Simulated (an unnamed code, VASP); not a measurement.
# LaSbTe: VASP beside the unnamed code, part 2 of 2

Wanted: the spread between two codes on one cell, functional and k mesh. The structure shown comes from an earlier run, which isn't shown and may have moved the atoms alone.

VASP 6.6.1 and the unnamed code.

So far: Starting point; the unnamed code: elastic constants, LDA.

### Step 3. VASP: elastic constants, LDA

Level of this step: LDA; plane waves and PAW (La, Sb, Te) (VASP).

The same cell, functional (in two slightly different forms), mesh and smearing now go to VASP, with its own data sets.

Lines of VASP's logs that name or quote its potential files are left out.

Input file INCAR:

```
SYSTEM = LaSbTe
PREC = Accurate
ENCUT = 500
EDIFF = 1E-08
NELM = 200
ISMEAR = 0
SIGMA = 0.05
LREAL = .FALSE.
ALGO = Normal
GGA = PW92
NBANDS = 28
LASPH = .TRUE.
LORBIT = 11
LWAVE = .FALSE.
LCHARG = .FALSE.
ISIF = 3
IBRION = 6
NFREE = 2
POTIM = 0.015
NSW = 1
GGA_COMPAT = .FALSE.
LMAXMIX = 6
KPAR = 2
```

Input file POSCAR:

```
LaSbTe
1.0
    4.3274541697      0.0000000000      0.0000000000
    0.0000000000      4.3274541697      0.0000000000
    0.0000000000      0.0000000000      9.3988123872
La Sb Te
2 2 2
Direct
    0.0000000000      0.5000000000      0.7222391432
    0.5000000000      0.0000000000      0.2777608568
    0.0000000000      0.0000000000      0.0000000000
    0.5000000000      0.5000000000      0.0000000000
    0.0000000000      0.5000000000      0.3717013277
    0.5000000000      0.0000000000      0.6282986723
```

Input file KPOINTS:

```
Automatic mesh
0
Gamma
6 6 4
0 0 0
```

The projector-augmented-wave data sets are La, Sb and Te (LDA family, release 64).

On the command line:

```bash
$ mpirun -np 2 vasp_std
```

Numbers of over 12 decimals in the logs are rounded to 6 here.

Output:

```text
[banner, memory and clock lines left out]
running    2 mpi-ranks, on    1 nodes
 distrk:  each k-point on    1 cores,    2 groups
 distr:  one band on    1 cores,    1 groups

 POSCAR found type information on POSCAR LaSbTe
 POSCAR found :  3 types and       6 ions
|                                                                             |
|               ----> ADVICE to this user running VASP <----                  |
|                                                                             |
|     You enforced a specific xc type in the INCAR file but a different       |
|     [... a line on the potential file left out ...]
|     I HOPE YOU KNOW WHAT YOU ARE DOING!                                     |
|                                                                             |

 LDA part: xc-table for (Slater(with rela. corr.)+PW92), standard interpolation
 POSCAR, INCAR and KPOINTS ok, starting setup
 FFT: planning ... GRIDC
 FFT: planning ... GRID_SOFT
 FFT: planning ... GRID
 WAVECAR not read
 entering main loop
       N       E                     dE             d eps       ncg     rms          rms(c)
DAV:   1     0.423916544864E+03    0.42392E+03   -0.15227E+04  1680   0.177E+03
DAV:   2     0.495042238626E+02   -0.37441E+03   -0.36457E+03  2352   0.327E+02
DAV:   3    -0.291875714395E+02   -0.78692E+02   -0.76533E+02  2644   0.167E+02
DAV:   4    -0.360304673126E+02   -0.68429E+01   -0.68008E+01  3084   0.530E+01
DAV:   5    -0.365711671872E+02   -0.54070E+00   -0.53992E+00  2800   0.132E+01    0.720E+00
DAV:   6    -0.363138898780E+02    0.25728E+00   -0.21291E+00  3200   0.101E+01    0.413E+00
DAV:   7    -0.362632797895E+02    0.50610E-01   -0.44918E-01  2704   0.332E+00    0.107E+00
DAV:   8    -0.362627216426E+02    0.55815E-03   -0.56655E-02  3072   0.178E+00    0.568E-01
DAV:   9    -0.362623799652E+02    0.34168E-03   -0.98267E-03  2992   0.547E-01    0.168E-01
DAV:  10    -0.362624526236E+02   -0.72658E-04   -0.12212E-03  3064   0.221E-01    0.504E-02
DAV:  11    -0.362624678221E+02   -0.15198E-04   -0.16558E-04  3056   0.702E-02    0.291E-02
DAV:  12    -0.362624706879E+02   -0.28659E-05   -0.31758E-05  3120   0.492E-02    0.497E-03
DAV:  13    -0.362624705943E+02    0.93671E-07   -0.36809E-06  3072   0.156E-02    0.234E-03
DAV:  14    -0.362624706656E+02   -0.71313E-07   -0.73853E-07  3176   0.458E-03    0.112E-03
DAV:  15    -0.362624706615E+02    0.40950E-08   -0.13076E-07  2680   0.276E-03    0.555E-04
DAV:  16    -0.362624706638E+02   -0.23497E-08   -0.10893E-08  1784   0.956E-04
   1 F= -.36262471E+02 E0= -.36261972E+02  d E =-.997900E-03
[... from here on, the cycles between the ionic steps are left out ...]
   2 F= -.36249446E+02 E0= -.36248729E+02  d E =-.143408E-02
  18 F= -.36262224E+02 E0= -.36261732E+02  d E =-.983998E-03
  19 F= -.36262224E+02 E0= -.36261732E+02  d E =-.983902E-03
  20 F= -.36261999E+02 E0= -.36261505E+02  d E =-.989044E-03
  21 F= -.36261999E+02 E0= -.36261505E+02  d E =-.989038E-03
  22 F= -.36261868E+02 E0= -.36261370E+02  d E =-.997064E-03
  23 F= -.36261868E+02 E0= -.36261370E+02  d E =-.997071E-03
  24 F= -.36261943E+02 E0= -.36261462E+02  d E =-.963071E-03
 Finite differences progress:
  Degree of freedom:  12/ 12
  Displacement:        1/  2
  Total:              23/ 24
 bond charge predicted
       N       E                     dE             d eps       ncg     rms          rms(c)
DAV:   1    -0.362592569934E+02    0.26864E-02   -0.48556E-01  1700   0.226E+00    0.202E-01
DAV:   2    -0.362620849085E+02   -0.28279E-02   -0.30482E-02  2736   0.126E+00    0.775E-02
DAV:   3    -0.362620481668E+02    0.36742E-04   -0.13389E-03  2944   0.215E-01    0.671E-02
DAV:   4    -0.362620091026E+02    0.39064E-04   -0.15566E-04  2740   0.705E-02    0.343E-02
DAV:   5    -0.362619976619E+02    0.11441E-04   -0.67480E-05  2784   0.397E-02    0.859E-03
DAV:   6    -0.362619987566E+02   -0.10947E-05   -0.13073E-05  2848   0.192E-02    0.122E-02
DAV:   7    -0.362619988633E+02   -0.10669E-06   -0.12685E-06  3216   0.703E-03    0.908E-03
DAV:   8    -0.362619987759E+02    0.87371E-07   -0.34544E-07  2680   0.407E-03    0.577E-03
DAV:   9    -0.362619987658E+02    0.10098E-07   -0.11825E-07  2456   0.193E-03    0.214E-03
DAV:  10    -0.362619987650E+02    0.81809E-09   -0.11991E-08  1520   0.138E-03
  25 F= -.36261999E+02 E0= -.36261479E+02  d E =-.103901E-02
 Finite differences progress:
  Degree of freedom:  12/ 12
  Displacement:        2/  2
  Total:              24/ 24
```

Parts of OUTCAR (step 3):

```text
ion  position               nearest neighbor table
   1  0.000  0.500  0.722-   6 3.18   6 3.18   6 3.18   6 3.18   5 3.29   3 3.39   4 3.39   4 3.39
                             3 3.39
   2  0.500  0.000  0.278-   5 3.18   5 3.18   5 3.18   5 3.18   6 3.29   3 3.39   3 3.39   4 3.39
                             4 3.39
   3  0.000  0.000  0.000-   4 3.06   4 3.06   4 3.06   4 3.06   2 3.39   2 3.39   1 3.39   1 3.39

  LATTYP: Found a simple tetragonal cell.
 ALAT       =     4.3274541697
 C/A-ratio  =     2.1719033914

 Subroutine GETGRP returns: Found 16 space group operations
 (whereof  8 operations were pure point group operations)

The static configuration has the point symmetry D_2d.
 The point group associated with its full space group is D_4h.

 Found     30 irreducible k-points:

   k-points           NKPTS =     30   k-points in BZ     NKDIM =     30   number of bands    NBANDS=     28

   dimension x,y,z NGX =    32 NGY =   32 NGZ =   70
   dimension x,y,z NGXF=    64 NGYF=   64 NGZF=  140

   ENCUT  =  500.0 eV  36.75 Ry    6.06 a.u.   7.89  7.89 17.14*2*pi/ulx,y,z

   NELECT =      44.0000    total number of electrons

 k-points in reciprocal lattice and weights: Automatic mesh
   0.00000000  0.00000000  0.00000000       0.007
   0.16666667  0.00000000  0.00000000       0.028
   0.33333333  0.00000000  0.00000000       0.028
   0.50000000  0.00000000  0.00000000       0.014
   0.16666667  0.16666667  0.00000000       0.028
   0.33333333  0.16666667  0.00000000       0.056
   0.50000000  0.16666667  0.00000000       0.028
   0.33333333  0.33333333  0.00000000       0.028
   0.50000000  0.33333333  0.00000000       0.028
[...]
0.50000000  0.33333333  0.50000000       0.028
   0.50000000  0.50000000  0.50000000       0.007

 average (electrostatic) potential at core
       1 -95.7904       2 -95.7745       3 -85.3192       4 -85.3192       5 -86.4181
       6 -86.4188

 E-fermi :   7.9805

 k-point     1 :       0.0000    0.0000    0.0000
  band No.  band energies     occupation
    ...
     17       6.1808      2.00000
     18       6.1808      2.00000
     19       7.0003      2.00000
     20       7.4165      2.00000
     21       7.4165      2.00000
     22       8.0781      0.00576
     23       8.0918      0.00165
     24       9.6169      0.00000
     25       9.7850      0.00000
     26       9.9910      0.00000
    ...

 k-point     2 :       0.1667    0.0000    0.0000
  band No.  band energies     occupation
    ...
     17       5.9877      2.00000
     18       6.0146      2.00000
     19       6.3237      2.00000
     20       6.9054      2.00000
     21       7.3945      2.00000
     22       8.0667      0.01476
     23       8.7669      0.00000
     24       9.4947      0.00000
     25       9.7162      0.00000
     26       9.7231      0.00000
    ...

 k-point     3 :       0.3333    0.0000    0.0000
  band No.  band energies     occupation
    ...
     18       5.9755      2.00000
     19       6.1343      2.00000
     20       6.6325      2.00000
     21       7.2025      2.00000
     22       7.6200      2.00000
     23       8.5539      0.00000
     24       9.0924      0.00000
     25       9.6707      0.00000
     26       9.7466      0.00000
     27      10.0164      0.00000
    ...

 Eigenvectors and eigenvalues of the dynamical matrix
 ----------------------------------------------------

   1 f  =    4.331406 THz    27.215027 2PiTHz  144.480156 cm-1    17.913248 meV
             X         Y         Z           dx          dy          dz
      0.000000  2.163727  6.788190    -0.244918   -0.422651   -0.000000
      2.163727  0.000000  2.610622     0.244918    0.422651   -0.000000
      0.000000  0.000000  0.000000    -0.048513    0.083718    0.000000
      2.163727  2.163727  0.000000     0.048513   -0.083718   -0.000000
      0.000000  2.163727  3.493551    -0.251701   -0.434356    0.000000
      2.163727  0.000000  5.905261     0.251701    0.434356    0.000000

   2 f  =    4.331406 THz    27.215027 2PiTHz  144.480156 cm-1    17.913248 meV
             X         Y         Z           dx          dy          dz
      0.000000  2.163727  6.788190    -0.422651    0.244918    0.000000
      2.163727  0.000000  2.610622     0.422651   -0.244918   -0.000000
      0.000000  0.000000  0.000000    -0.083718   -0.048513   -0.000000
      2.163727  2.163727  0.000000     0.083718    0.048513    0.000000
      0.000000  2.163727  3.493551    -0.434356    0.251701   -0.000000
      2.163727  0.000000  5.905261     0.434356   -0.251701   -0.000000

   3 f  =    4.281904 THz    26.903999 2PiTHz  142.828958 cm-1    17.708526 meV
             X         Y         Z           dx          dy          dz
      0.000000  2.163727  6.788190     0.422088   -0.302323    0.000000
      2.163727  0.000000  2.610622     0.422088   -0.302323   -0.000000
      0.000000  0.000000  0.000000    -0.055631    0.039846    0.000000
      2.163727  2.163727  0.000000    -0.055631    0.039846    0.000000
      0.000000  2.163727  3.493551    -0.386279    0.276674   -0.000000
      2.163727  0.000000  5.905261    -0.386279    0.276674    0.000000

   4 f  =    4.281904 THz    26.903999 2PiTHz  142.828958 cm-1    17.708526 meV
             X         Y         Z           dx          dy          dz
      0.000000  2.163727  6.788190    -0.302323   -0.422088   -0.000000
      2.163727  0.000000  2.610622    -0.302323   -0.422088   -0.000000
      0.000000  0.000000  0.000000     0.039846    0.055631   -0.000000
      2.163727  2.163727  0.000000     0.039846    0.055631    0.000000
      0.000000  2.163727  3.493551     0.276674    0.386279    0.000000
      2.163727  0.000000  5.905261     0.276674    0.386279    0.000000

   5 f  =    4.192240 THz    26.340621 2PiTHz  139.838073 cm-1    17.337704 meV
             X         Y         Z           dx          dy          dz
      0.000000  2.163727  6.788190     0.000000    0.000000   -0.563330
      2.163727  0.000000  2.610622     0.000000    0.000000   -0.563330
      0.000000  0.000000  0.000000     0.000000   -0.000000    0.349520
      2.163727  2.163727  0.000000    -0.000000    0.000000    0.349520
      0.000000  2.163727  3.493551    -0.000000   -0.000000    0.245958
      2.163727  0.000000  5.905261    -0.000000   -0.000000    0.245958

   6 f  =    3.690256 THz    23.186560 2PiTHz  123.093679 cm-1    15.261664 meV
             X         Y         Z           dx          dy          dz
      0.000000  2.163727  6.788190     0.000000    0.000000   -0.704091
      2.163727  0.000000  2.610622     0.000000   -0.000000    0.704091
      0.000000  0.000000  0.000000    -0.000000   -0.000000    0.000000
      2.163727  2.163727  0.000000    -0.000000    0.000000    0.000000
      0.000000  2.163727  3.493551    -0.000000    0.000000    0.065241
      2.163727  0.000000  5.905261     0.000000   -0.000000   -0.065241

   7 f  =    3.125262 THz    19.636599 2PiTHz  104.247511 cm-1    12.925038 meV
             X         Y         Z           dx          dy          dz
      0.000000  2.163727  6.788190    -0.000000    0.000000   -0.062640
      2.163727  0.000000  2.610622     0.000000   -0.000000   -0.062640
      0.000000  0.000000  0.000000    -0.000000   -0.000000   -0.470062
      2.163727  2.163727  0.000000     0.000000    0.000000   -0.470062
      0.000000  2.163727  3.493551     0.000000    0.000000    0.524517
      2.163727  0.000000  5.905261    -0.000000    0.000000    0.524517

   8 f  =    3.051608 THz    19.173817 2PiTHz  101.790677 cm-1    12.620430 meV
             X         Y         Z           dx          dy          dz
      0.000000  2.163727  6.788190     0.000000    0.000000   -0.065241
      2.163727  0.000000  2.610622    -0.000000    0.000000    0.065241
      0.000000  0.000000  0.000000     0.000000    0.000000    0.000000
      2.163727  2.163727  0.000000    -0.000000   -0.000000   -0.000000
      0.000000  2.163727  3.493551    -0.000000   -0.000000   -0.704091
      2.163727  0.000000  5.905261     0.000000    0.000000    0.704091

   9 f  =    2.864475 THz    17.998025 2PiTHz   95.548587 cm-1    11.846510 meV
             X         Y         Z           dx          dy          dz
      0.000000  2.163727  6.788190     0.000000    0.000000    0.000000
      2.163727  0.000000  2.610622     0.000000    0.000000    0.000000
      0.000000  0.000000  0.000000     0.000000   -0.000000   -0.707107
      2.163727  2.163727  0.000000    -0.000000   -0.000000    0.707107
      0.000000  2.163727  3.493551    -0.000000    0.000000   -0.000000
      2.163727  0.000000  5.905261     0.000000    0.000000    0.000000

  10 f  =    2.510825 THz    15.775976 2PiTHz   83.752092 cm-1    10.383931 meV
             X         Y         Z           dx          dy          dz
      0.000000  2.163727  6.788190     0.128438    0.045432    0.000000
      2.163727  0.000000  2.610622    -0.128438   -0.045432   -0.000000
      0.000000  0.000000  0.000000     0.607690   -0.214954    0.000000
      2.163727  2.163727  0.000000    -0.607690    0.214954   -0.000000
      0.000000  2.163727  3.493551    -0.242103   -0.085638    0.000000
      2.163727  0.000000  5.905261     0.242103    0.085638    0.000000

  11 f  =    2.510825 THz    15.775976 2PiTHz   83.752092 cm-1    10.383931 meV
             X         Y         Z           dx          dy          dz
      0.000000  2.163727  6.788190    -0.045432    0.128438    0.000000
      2.163727  0.000000  2.610622     0.045432   -0.128438   -0.000000
      0.000000  0.000000  0.000000    -0.214954   -0.607690   -0.000000
      2.163727  2.163727  0.000000     0.214954    0.607690    0.000000
      0.000000  2.163727  3.493551     0.085638   -0.242103   -0.000000
      2.163727  0.000000  5.905261    -0.085638    0.242103   -0.000000

  12 f  =    1.974436 THz    12.405749 2PiTHz   65.860106 cm-1     8.165609 meV
             X         Y         Z           dx          dy          dz
      0.000000  2.163727  6.788190     0.135006   -0.182270    0.000000
      2.163727  0.000000  2.610622     0.135006   -0.182270    0.000000
      0.000000  0.000000  0.000000    -0.346324    0.467568   -0.000000
      2.163727  2.163727  0.000000    -0.346324    0.467568    0.000000
      0.000000  2.163727  3.493551     0.197398   -0.266505    0.000000
      2.163727  0.000000  5.905261     0.197398   -0.266505    0.000000

  13 f  =    1.974436 THz    12.405749 2PiTHz   65.860106 cm-1     8.165609 meV
             X         Y         Z           dx          dy          dz
      0.000000  2.163727  6.788190     0.182270    0.135006   -0.000000
      2.163727  0.000000  2.610622     0.182270    0.135006   -0.000000
      0.000000  0.000000  0.000000    -0.467568   -0.346324    0.000000
      2.163727  2.163727  0.000000    -0.467568   -0.346324   -0.000000
      0.000000  2.163727  3.493551     0.266505    0.197398    0.000000
      2.163727  0.000000  5.905261     0.266505    0.197398   -0.000000
    [... 43 further lines ...]
      0.000000  2.163727  3.493551     0.000000   -0.000000   -0.405447
      2.163727  0.000000  5.905261     0.000000   -0.000000   -0.405447

 ELASTIC MODULI CONTR FROM IONIC RELAXATION (kBar)
 Direction    XX          YY          ZZ          XY          YZ          ZX
 --------------------------------------------------------------------------------
 XX         -65.7034    -46.5500     75.8579      0.0000      0.0000      0.0000
 YY         -46.5500    -65.7034     75.8579      0.0000      0.0000     -0.0000
 ZZ          75.8579     75.8579   -104.0578      0.0000     -0.0000     -0.0000
 XY           0.0000      0.0000      0.0000      0.0000      0.0000      0.0000
 YZ           0.0000      0.0000     -0.0000      0.0000    -64.1869     -0.0000
 ZX           0.0000     -0.0000     -0.0000      0.0000     -0.0000    -64.1870
 --------------------------------------------------------------------------------

 TOTAL ELASTIC MODULI (kBar)
 Direction    XX          YY          ZZ          XY          YZ          ZX
 --------------------------------------------------------------------------------
 XX        1147.4159    616.9597    384.4914      0.0000      0.0000      0.0000
 YY         616.9597   1147.4159    384.4914      0.0000      0.0000     -0.0000
 ZZ         384.4914    384.4914    996.1850      0.0000     -0.0000     -0.0000
 XY           0.0000      0.0000      0.0000    795.6052      0.0000      0.0000
 YZ           0.0000      0.0000     -0.0000      0.0000    300.4153     -0.0000
 ZX           0.0000     -0.0000     -0.0000      0.0000     -0.0000    300.4152
 --------------------------------------------------------------------------------

 total charge
# of ion       s       p       d       f       tot
--------------------------------------------------
    1        2.028   5.637   0.725   0.173   8.563
    2        2.028   5.637   0.725   0.173   8.563
    3        1.184   1.248   0.034   0.000   2.466
    4        1.184   1.248   0.034   0.000   2.466
    5        1.357   2.130   0.020   0.000   3.507
    6        1.357   2.130   0.020   0.000   3.507
--------------------------------------------------
tot          9.139  18.029   1.559   0.345  29.072

[... 2 further parts left out ...]
```

CONTCAR:

```
LaSbTe
   1.00000000000000
     4.3274541697000002    0.0000000000000000    0.0000000000000000
     0.0000000000000000    4.3274541697000002    0.0000000000000000
     0.0000000000000000    0.0000000000000000    9.3988123871999996
  La              Sb              Te
     2     2     2
Direct
     0.0000000000000000    0.5000000000000000    0.7222391431999995
     0.5000000000000000    0.0000000000000000    0.2777608568000005
     0.0000000000000000    0.0000000000000000    0.0000000000000000
     0.5000000000000000    0.5000000000000000    0.0000000000000000
     0.0000000000000000    0.5000000000000000    0.3701053813844412
     0.5000000000000000    0.0000000000000000    0.6282986722999979
```

Levels, forces or a CONTCAR printed for this step are those of its last displaced cell, not of the structure at rest.

### Step 4. Comparison

Known differences besides the potentials themselves: the data sets hold 84 valence electrons in the unnamed code (on its default PAW (the set named soft_2) files) and 44 in VASP; the cutoff is 420 eV in the unnamed code and 500 eV in VASP; VASP's log shows a relativistic correction to its local exchange, the unnamed code's none; VASP takes each elastic constant from one size of strain, the unnamed code from those that its log lists. Total energies have different zeros and are not compared.

Both answers:

```csv
quantity,unnamed code,VASP,difference
C11 (GPa),112.5,114.7,-1.99 %
C22 (GPa),112.5,114.7,-1.99 %
C33 (GPa),102.0,99.6,+2.36 %
C12 (GPa),63.1,61.7,+2.34 %
C13 (GPa),37.4,38.5,-2.70 %
C23 (GPa),37.4,38.5,-2.70 %
C44 (GPa),29.6,30.0,-1.63 %
C55 (GPa),29.6,30.0,-1.63 %
C66 (GPa),78.9,79.6,-0.82 %
```

### Step 5. What came out

| Property | Result |
| --- | --- |
| difference in C13 (elastic constants, LDA) | -2.7 % |

What this shows: The difference in C13 is -2.7 % (elastic constants, LDA), within the 5 % picked in this series as the mark of a large difference. The data sets hold unlike numbers of valence electrons (84 in the unnamed code and 44 in VASP), so part of the differences may come from the potentials. How closely two codes agree says nothing of how well the functional describes the real material.

[Lines on the potential files, build, host, timing and source positions are cut from VASP's logs without a mark.]

[Logs are printed without paths, hosts, clocks, repeated set-up lines and the standing remarks that a program may print on its own settings, such as how far it seeks lower states.]

[Hosts, paths, dates, database ids (printed as entryN), source tags and the programs' standing remarks are cut or masked in the printed files.]

[VASP runs that did not converge can be left out without a line of their own.]
